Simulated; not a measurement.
**Symmetry broken, then relaxed in SiO2**

Method: DFT PBE, scalar-relativistic, plane waves, PAW. Cutoff 420 eV, Γ-centred 6×6×6 k-points, Gaussian smearing of 0.05 eV. No spin polarisation. Energies are free energies at this smearing, counted from the undisturbed cell; pressure is positive in compression.

The undisturbed cell (relaxed at this level; this form isn't the usual structure):

```
Si O
1.0
    -4.50526    4.50526    2.63651
     4.50526   -4.50526    2.63651
     4.50526    4.50526   -2.63651
Si O
4 8
Cartesian
  1.5942 1.5942 0.0000
  -2.9110 2.9110 2.6365
  2.9110 -2.9110 2.6365
  2.9110 2.9110 2.6365
  2.2526 2.2526 1.3183
  2.2526 -2.2526 1.3183
  -2.2526 2.2526 1.3183
  2.2526 2.2526 -1.3183
  1.8873 0.0000 0.0000
  0.0000 7.1232 0.0000
  0.0000 1.8873 0.0000
  7.1232 0.0000 0.0000
```

The atoms are displaced (Å, in the unstrained cell):

```tsv
atom	ux	uy	uz
Si1	-0.051	-0.038	0.016
Si2	0.037	0.018	-0.010
Si3	0.012	0.024	0.049
Si4	-0.038	0.059	-0.027
O5	-0.016	-0.084	0.074
O6	0.003	0.020	0.013
O7	0.021	0.028	0.003
O8	-0.022	0.072	0.089
O9	0.052	-0.084	-0.059
O10	-0.077	-0.046	-0.057
O11	-0.001	-0.006	-0.087
O12	0.080	0.036	-0.002
```

Cell and atoms are then relaxed.

Q: Does the relaxation return to the undisturbed structure?

A: No. It ends 9.4 meV/atom below it. The disturbance itself cost 68.6 meV/atom. The final space group reads I4mm (tolerance 0.05 Å) and the volume changes by -6.82 %.

Final structure:

```yaml
crystal:
  lattice:
    - [-4.42378, 4.43075, 2.54403]
    - [4.42378, -4.43076, 2.54405]
    - [4.42369, 4.43066, -2.54405]
  atoms:
    - { symbol: Si, position: [0.17727, 0.17767, 0.35546] }
    - { symbol: Si, position: [0.82220, 0.17767, 0.00039] }
    - { symbol: Si, position: [0.17727, 0.82181, 0.99961] }
    - { symbol: Si, position: [0.82221, 0.82181, 0.64454] }
    - { symbol: O, position: [0.52207, 0.52174, 0.44192] }
    - { symbol: O, position: [0.07981, 0.52173, 0.99967] }
    - { symbol: O, position: [0.52206, 0.08014, 0.00033] }
    - { symbol: O, position: [0.07983, 0.08015, 0.55808] }
    - { symbol: O, position: [0.94991, 0.16380, 0.21390] }
    - { symbol: O, position: [0.73647, 0.94873, 0.78774] }
    - { symbol: O, position: [0.16100, 0.94873, 0.21226] }
    - { symbol: O, position: [0.94990, 0.73601, 0.78610] }
```

The relaxation, step by step (energy from the first step; small jumps at an unchanged geometry come where the plane waves are selected anew for the new cell):

| step | ΔE (meV/atom) | largest force component (eV/Å) | pressure (GPa) |
| --- | --- | --- | --- |
| 1 | 0.0 | 5.348 | 0.90 |
| 2 | -40.6 | 2.981 | 0.19 |
| 3 | -71.0 | 0.125 | -0.10 |
| 4 | -73.5 | 0.096 | 0.09 |
| 5 | -76.6 | 0.115 | -0.16 |
| 6 | -79.6 | 0.043 | 0.09 |
| 7 | -79.9 | 0.005 | 0.00 |
| 8 | -80.0 | 0.028 | 0.05 |
| 9 | -80.0 | 0.018 | -0.04 |
| 10 | -80.0 | 0.001 | 0.00 |
| 11 | -77.9 | 0.001 | -0.26 |
| 12 | -78.4 | 0.002 | 0.00 |
| 13 | -78.0 | 0.002 | -0.02 |

Frames along the relaxation (Å, eV/Å):

```xyz
12
Lattice="-4.505 4.505 2.637 4.505 -4.505 2.637 4.505 4.505 -2.637" Properties=species:S:1:pos:R:3:forces:R:3 pbc="T T T" step=1
Si    1.543    1.556    0.016    2.729    0.007    0.027
Si   -2.874    2.929    2.627   -3.345   -3.622    1.131
Si    2.923   -2.887    2.686   -0.428    0.336   -2.187
Si    2.873    2.970    2.609    0.182   -2.260    2.305
O     2.236    2.169    1.392   -1.511   -0.673   -1.491
O     2.255   -2.233    1.331    0.009   -0.287    0.391
O    -2.231    2.281    1.321    0.111   -0.343    0.118
O     2.231    2.324   -1.230    0.494    0.508   -1.225
O     1.939   -0.084   -0.059   -0.138    5.348    0.166
O    -0.077    7.077   -0.057    3.262    0.556    0.175
O    -0.001    1.881   -0.087   -0.617    0.057    0.576
O     7.204    0.036   -0.002   -0.748    0.372    0.013
12
Lattice="-4.514 4.509 2.625 4.512 -4.509 2.621 4.480 4.475 -2.624" Properties=species:S:1:pos:R:3:forces:R:3 pbc="T T T" step=3
Si    1.584    1.594    0.043    0.055   -0.070    0.115
Si   -2.925    2.916    2.577    0.042    0.005   -0.030
Si    2.917   -2.914    2.576    0.053    0.072    0.034
Si    2.893    2.882    2.665    0.019    0.002   -0.027
O     2.080    2.119    1.494   -0.050    0.038    0.028
O     2.199   -2.252    1.293   -0.047    0.002   -0.017
O    -2.201    2.261    1.293    0.025   -0.045    0.015
O     2.412    2.343   -1.130   -0.016    0.050    0.015
O     1.877    0.002   -0.037   -0.056   -0.044   -0.055
O    -0.035    7.083   -0.137   -0.028    0.044    0.046
O     0.000    1.903   -0.102   -0.021   -0.022   -0.125
O     7.112   -0.034   -0.048    0.024   -0.032    0.001
12
Lattice="-4.491 4.513 2.611 4.492 -4.510 2.608 4.447 4.465 -2.607" Properties=species:S:1:pos:R:3:forces:R:3 pbc="T T T" step=4
Si    1.577    1.590    0.040    0.065   -0.069    0.044
Si   -2.909    2.916    2.570    0.024    0.078   -0.036
Si    2.904   -2.912    2.569    0.047   -0.028    0.009
Si    2.869    2.878    2.650    0.023   -0.007   -0.048
O     2.012    2.096    1.519   -0.059    0.042    0.040
O     2.112   -2.217    1.350   -0.069    0.012    0.016
O    -2.112    2.229    1.349    0.042   -0.068    0.055
O     2.447    2.360   -1.091   -0.011    0.023    0.035
O     1.873   -0.001   -0.056   -0.036   -0.015   -0.045
O    -0.048    7.078   -0.205   -0.030    0.031    0.029
O     0.001    1.897   -0.182    0.000    0.011   -0.096
O     7.063   -0.043   -0.063    0.005   -0.010   -0.004
12
Lattice="-4.423 4.451 2.562 4.422 -4.453 2.564 4.426 4.456 -2.565" Properties=species:S:1:pos:R:3:forces:R:3 pbc="T T T" step=6
Si    1.575    1.581   -0.003   -0.001   -0.013    0.017
Si   -2.849    2.872    2.562    0.004    0.042   -0.006
Si    2.847   -2.873    2.563    0.011    0.008    0.015
Si    2.851    2.874    2.560   -0.018   -0.012   -0.008
O     1.957    2.014    1.515   -0.005    0.006    0.018
O     1.954   -2.012    1.519   -0.018    0.010    0.010
O    -1.953    2.013    1.519    0.016   -0.026   -0.010
O     2.469    2.440   -1.048    0.017    0.024   -0.002
O     1.890    0.001   -0.201    0.004   -0.043   -0.021
O     0.003    7.025   -0.272   -0.008    0.005    0.008
O     0.000    1.880   -0.270    0.000    0.014   -0.002
O     6.956    0.003   -0.201   -0.003   -0.013   -0.019
12
Lattice="-4.431 4.439 2.553 4.431 -4.439 2.553 4.431 4.440 -2.552" Properties=species:S:1:pos:R:3:forces:R:3 pbc="T T T" step=8
Si    1.578    1.574    0.001    0.014   -0.021    0.005
Si   -2.853    2.866    2.551    0.000    0.028   -0.006
Si    2.852   -2.865    2.551    0.011   -0.026   -0.009
Si    2.853    2.866    2.554   -0.001    0.002   -0.013
O     1.973    1.968    1.528   -0.012    0.005   -0.006
O     1.973   -1.971    1.523   -0.018    0.013    0.000
O    -1.973    1.973    1.523    0.013   -0.024    0.005
O     2.460    2.471   -1.025    0.003    0.008   -0.008
O     1.902    0.000   -0.249   -0.014    0.014    0.008
O     0.001    7.006   -0.247   -0.017    0.005    0.012
O     0.000    1.871   -0.244    0.013    0.007   -0.002
O     6.959    0.001   -0.250    0.009   -0.012    0.014
12
Lattice="-4.432 4.440 2.554 4.432 -4.440 2.554 4.432 4.440 -2.554" Properties=species:S:1:pos:R:3:forces:R:3 pbc="T T T" step=10
Si    1.577    1.576   -0.001    0.000    0.000    0.000
Si   -2.855    2.865    2.552    0.000    0.000    0.000
Si    2.855   -2.865    2.552    0.001    0.000    0.000
Si    2.855    2.865    2.552    0.000    0.000    0.000
O     1.967    1.976    1.525    0.000    0.000    0.000
O     1.967   -1.976    1.525    0.000    0.000    0.000
O    -1.967    1.975    1.525    0.000    0.000    0.000
O     2.464    2.465   -1.029    0.000    0.000    0.000
O     1.895    0.000   -0.243   -0.001    0.000    0.000
O     0.000    7.002   -0.251    0.000   -0.001    0.000
O     0.000    1.879   -0.251    0.000    0.001    0.000
O     6.969    0.000   -0.243    0.001    0.000    0.000
12
Lattice="-4.432 4.440 2.554 4.432 -4.440 2.554 4.432 4.440 -2.554" Properties=species:S:1:pos:R:3:forces:R:3 pbc="T T T" step=11
Si    1.577    1.576   -0.001    0.000    0.000    0.000
Si   -2.855    2.865    2.552    0.000    0.000    0.000
Si    2.855   -2.865    2.552    0.000    0.000    0.000
Si    2.855    2.865    2.552    0.000    0.000    0.000
O     1.967    1.976    1.525    0.000    0.000    0.000
O     1.967   -1.976    1.525    0.000    0.000    0.000
O    -1.967    1.975    1.525    0.000    0.000    0.000
O     2.464    2.465   -1.029    0.000    0.000    0.000
O     1.895    0.000   -0.243   -0.001    0.000    0.000
O     0.000    7.002   -0.251    0.000    0.000    0.000
O     0.000    1.879   -0.251    0.000    0.000    0.000
O     6.969    0.000   -0.243    0.001    0.000   -0.001
12
Lattice="-4.424 4.431 2.544 4.424 -4.431 2.544 4.424 4.431 -2.544" Properties=species:S:1:pos:R:3:forces:R:3 pbc="T T T" step=13
Si    1.574    1.573   -0.001    0.002    0.002    0.001
Si   -2.850    2.858    2.543    0.001   -0.001    0.001
Si    2.850   -2.858    2.543   -0.001    0.001    0.001
Si    2.850    2.857    2.543   -0.002   -0.002    0.001
O     1.953    1.959    1.531   -0.002   -0.002    0.001
O     1.954   -1.960    1.531   -0.002    0.002    0.001
O    -1.954    1.960    1.531    0.002   -0.002    0.001
O     2.470    2.471   -1.013    0.002    0.002    0.000
O     1.892    0.000   -0.255    0.000   -0.001   -0.002
O     0.000    6.980   -0.261    0.000   -0.001   -0.001
O     0.000    1.881   -0.261    0.000    0.001   -0.002
O     6.955    0.000   -0.255    0.000    0.000   -0.002
```

Cost: 3 runs of about 28 core-minutes in all, on Arm Neoverse V1 (shared hosts).